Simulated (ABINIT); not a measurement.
Te3As2 (Kalgoorlieite) in ABINIT: the effect of functional

Te3As2 (Kalgoorlieite):

```
Te As
1.0
     7.17865   -2.00995    0.00000
     7.17865    2.00995    0.00000
    -0.88117    0.00000    9.85970
Te As
6 4
Cartesian
  8.1320 0.0000 9.5097
  5.3441 0.0000 0.3500
  2.6092 0.0000 6.5173
  10.8670 0.0000 3.3424
  13.3139 0.0000 7.0319
  0.1622 0.0000 2.8278
  5.0590 0.0000 5.5155
  8.4171 0.0000 4.3442
  10.6914 0.0000 8.4715
  2.7847 0.0000 1.3882
```

Alike in all runs:

* Program: ABINIT 10.8.3 (patched build)
* Task: band structure
* Cutoff: 408 eV
* k mesh: 5 × 5 × 2
* Occupations: fermi-dirac, width 0.05 eV
* Spin: no spin polarisation

| functional | potentials or basis | gap on the mesh (eV) | pressure (GPa) | largest force (eV/Å) |
| --- | --- | --- | --- | --- |
| PBE | JTH PAW PBE v2.0 | 0.45 | 2.2 | 0.31 |
| LDA | JTH PAW LDA v2.0 | 0.43 | -1.8 | 0.16 |
| PBEsol | JTH PAW PBE v2.0 | ? | ? | ? |

Problem. What does the run with functional PBEsol give?

Solution. gap on the mesh 0.43 eV; pressure -0.6 GPa; largest force 0.24 eV/Å.

Caveats: spin-orbit coupling is left out, which moves the levels of the heavy elements; the PAW data sets were made with another functional, which shifts forces and pressure a little (some runs).

Wall times with 10 atoms in the input: PBE band structure, 11 min on one thread of Intel Xeon 6975P-C (Granite Rapids); LDA band structure, 11 min on one thread of Intel Xeon 6975P-C (Granite Rapids); PBEsol band structure, 23 min on one thread of Arm Neoverse N1. The times give a sense of scale, and aren't a controlled comparison. The hosts were shared, so the times are rough.
